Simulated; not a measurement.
## Convergence test, Ti2O

The calculation used DFT PBE, scalar-relativistic, plane waves, PAW.

```
Ti O
1.0
     2.94328    0.02011   -0.04661
    -1.45422    2.53338    0.03888
    -0.07524    0.02903    4.70725
Ti O
2 1
Direct
  0.67555 0.33483 0.28285
  0.32495 0.66150 0.71020
  0.00146 0.98410 0.99723
```

```json
{
 "Γ-centred k-mesh": "12×12×6",
 "occupation rule": "Gaussian smearing, 0.1 eV",
 "spin treatment": "unpolarised",
 "valence charge of the PAW sets": "Ti 12, O 6"
}
```

The atoms are held and the plane-wave cutoff is swept. Energies are extrapolated to zero smearing and count from the reference run, 600 eV. The cell was strained and its atoms displaced at random, so that forces don't vanish. Pressure is positive in compression and holds a correction for the finite cutoff (Pulay stress).

Times are rough; the reference took 66 s on 1 thread of Intel(R) Xeon(R) Processor @ 2.50GHz (Skylake/Cascade Lake), on a shared host, peak memory 0.75 GiB.

One run gave ΔE = 3.27 meV/atom and P = 9.76 GPa. Which plane-wave cutoff did it use, of 200, 250, 300, 350, 420?

420 eV. All runs:

| cutoff (eV) | ΔE (meV/atom) | P (GPa) | largest change of a force component (eV/Å) | plane waves at Γ | wall time (s) |
| --- | --- | --- | --- | --- | --- |
| 200 | 5584 | 4.16 | 1.604 | 239 | 17 |
| 250 | 1315 | 6.65 | 0.240 | 313 | 21 |
| 300 | 244 | 10.58 | 0.077 | 397 | 26 |
| 350 | 36.9 | 9.82 | 0.001 | 535 | 30 |
| 420 | 3.27 | 9.76 | 0.002 | 681 | 37 |
| 600 | 0.00 | 9.74 | 0.000 | 1161 | 66 |